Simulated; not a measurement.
Crystal: ScF3.

```xyz
4
Lattice="4.0125 0.0000 0.0000 0.0000 4.0125 0.0000 0.0000 0.0000 4.0125" Properties=species:S:1:pos:R:3 pbc="T T T"
Sc    0.0000    0.0000    0.0000
F     0.0000    0.0000    2.0062
F     0.0000    2.0062    0.0000
F     2.0062    0.0000    0.0000
```

```yaml
Program: an electronic-structure code
Task: relaxation of cell and atoms
Functional: PBE
Dispersion: D4
Potentials_or_basis: built-in PAW
Cutoff: "420 eV (not typed: the program's choice for these potentials)"
k_mesh: 7 × 7 × 7
Occupations: fermi-dirac, width 0.05 eV
Spin: no spin polarisation
```

At the start: volume 16.15 Å³/atom.

**Question.** How do energy, volume and symmetry change on relaxing?

**Answer.** It ends after 6 steps and the volume is 16.57 Å³/atom (+2.6 %); space group Pm-3m (No. 221, to 0.05 Å).

Step by step:
| step | energy change (eV) | largest force (eV/Å) | volume (Å³) |
| --- | --- | --- | --- |
| 1 | 0.0000 | 0.0000 | 64.60 |
| 2 | -0.0075 | 0.0000 | 65.71 |
| 3 | -0.0071 | 0.0000 | 66.15 |
| 4 | -0.0131 | 0.0000 | 66.15 |
| 5 | -0.0128 | 0.0000 | 66.29 |
| 6 | -0.0131 | 0.0000 | 66.29 |

Final structure:
```
Sc F
1.0
     4.04716    0.00000    0.00000
     0.00000    4.04716    0.00000
     0.00000    0.00000    4.04716
Sc F
1 3
Direct
  0.00000 0.00000 0.00000
  0.00000 0.00000 0.50000
  0.00000 0.50000 0.00000
  0.50000 0.00000 0.00000
```

Caveat: the plane-wave basis is chosen anew once the cell has moved, so the energies of steps on either side of that aren't comparable; the pressure holds a Pulay correction of +0.5 GPa for the finite cutoff.

The PBE+D4 cell relaxation behind this (4 atoms in its input) needed 10 s of wall time on 2 threads of AMD EPYC (Zen 3), with a peak memory of 0.36 GiB. Launch command: `dft run input.yaml --threads 2 --pin off --max-ram 5632MiB --backend cpu --events-out ev --progress --plain --runs-dir out`. The host was shared with other jobs. The program was a development build.
